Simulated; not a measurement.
# P under changes of volume

One of the cells (132.548 Å³/atom); the others are scaled copies at fixed shape and fractional positions:

```
CELL_PARAMETERS angstrom
3.28373 0.00000 0.00000
0.00000 34.85703 0.00000
0.00000 0.00000 4.63208
ATOMIC_POSITIONS crystal
P 0.50000 0.97026 0.90785
P 0.50000 0.02974 0.09215
P 0.00000 0.02974 0.40785
P 0.00000 0.97026 0.59215
```

| Item | Value |
| --- | --- |
| Program | unnamed code |
| Functional | r2SCAN |
| Potentials or basis | all-electron LAPW, scalar-relativistic |
| Cutoff | 223 eV (chosen from the basis error) |
| Basis error allowed | 0.002 eV/atom |
| k mesh | 8 × 1 × 6 |
| Occupations | fermi-dirac, width 0.05 eV |
| Spin | no spin polarisation |

| volume (Å³/atom) | energy over the lowest point (meV/atom) | gap on the mesh (eV) | largest force (eV/Å) |
| --- | --- | --- | --- |
| 124.595 | 25.20 | 1.06 | 0.689 |
| 127.246 | ? | ? | ? |
| 129.897 | 3.77 | 1.09 | 0.283 |
| 132.548 | 0.00 | 1.11 | 0.104 |
| 135.199 | 0.26 | 1.12 | 0.071 |
| 137.850 | 4.14 | 1.13 | 0.223 |
| 140.501 | 11.27 | 1.15 | 0.367 |

**Question.** What does the run at 127.246 Å³/atom give?

**Answer.** Energy over the lowest point 11.98 meV/atom; gap on the mesh 1.08 eV; largest force 0.478 eV/Å.

Worked out: A Birch-Murnaghan fit of order 3 (a polynomial in V^(-2/3)) to the other rows has its minimum at 133.68 Å³/atom with B0 = V·E''(V) = 11.7 GPa and B' = 4.3 at fixed shape and positions, which overstates the stiffness. It gives 12.00 meV/atom at 127.246 Å³/atom, against the run's 11.98. A straight line through the other rows of the gap, of slope 0.728 eV per unit of ln V, gives 1.08 eV, against the run's 1.08.

Energies are extrapolated to zero smearing.

A mesh can miss the band edges.

Run times: 7 timed runs behind this (r2SCAN single point; inputs of 4 atoms) took 17 to 23 s of wall time each (median 21 s), on 2 threads of Intel Xeon 6975P-C (Granite Rapids). Launch command: `dft run input.yaml --threads 2 --pin off --max-ram 6144MiB --backend cpu --events-out ev --progress --plain --runs-dir out`. The hosts were shared, so the times are rough. The program was a development build.
